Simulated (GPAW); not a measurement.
Crystal: TaS2.

```xyz
3
Lattice="3.3500 0.0000 0.0000 -1.6750 2.9012 0.0000 0.0000 0.0000 5.8600" Properties=species:S:1:pos:R:3 pbc="T T T"
Ta    0.0000    0.0000    0.0000
S     1.6750    0.9671    4.3950
S     0.0000    1.9341    1.4650
```

- Program: GPAW 26.7.0
- Task: relaxation of cell and atoms
- Functional: RPBE
- Dispersion: D3(BJ)+ATM
- Potentials or basis: the program's PAW data sets (release 1.2.1) made for this functional, other valence
- Cutoff: 600 eV
- Basis: pw
- k mesh: 7 × 7 × 4
- Occupations: fermi-dirac, width 0.05 eV
- Spin: no spin polarisation
- Hubbard terms: Ta d U = 2 eV

At the start: pressure -0.9 GPa; volume 18.98 Å³/atom.

Q: Where does the relaxation end?

A: Over 9 steps the energy falls by 177.3 meV/atom and the volume is 15.51 Å³/atom (-18.3 %); space group P-3m1 (No. 164, to 0.05 Å).

Step by step:
```tsv
step	energy change (eV)	largest force (eV/Å)	pressure (GPa)	volume (Å³)
1	0.0000	1.4489	-0.92	56.95
2	-0.0698	1.0834	-2.97	56.86
3	-0.2439	0.3559	-9.75	55.41
4	-0.2917	0.3678	-8.87	54.35
5	-0.4043	0.2371	-0.10	49.64
6	-0.4118	0.2482	-0.10	49.55
7	-0.5252	0.2176	0.76	46.95
8	-0.5276	0.0283	0.61	45.96
9	-0.5319	0.0097	-0.08	46.54
```

Final structure:
```cif
data_structure
_symmetry_space_group_name_H-M 'P 1'
_symmetry_Int_Tables_number 1
_cell_length_a 3.1635
_cell_length_b 3.1635
_cell_length_c 5.3696
_cell_angle_alpha 90.000
_cell_angle_beta 90.000
_cell_angle_gamma 120.000
_cell_volume 46.54
loop_
_atom_site_label
_atom_site_type_symbol
_atom_site_fract_x
_atom_site_fract_y
_atom_site_fract_z
_atom_site_occupancy
Ta1 Ta 0.00000 0.00000 0.00000 1
S1 S 0.66667 0.33333 0.69870 1
S2 S 0.33333 0.66667 0.30130 1
```

Caveat: the real-space grid changes only in steps as the cell moves; the volume moved by over 15 % at a fixed basis, so the end points are rough; the volume moved by -18 % from the deposited cell, more than functionals usually miss; U without spin polarisation on a metal has little footing.

Run time: the GPAW run behind this (3 atoms in its input) needed 2.5 min on one thread of Arm Neoverse V2. The host was shared with other jobs, which can slow a run.
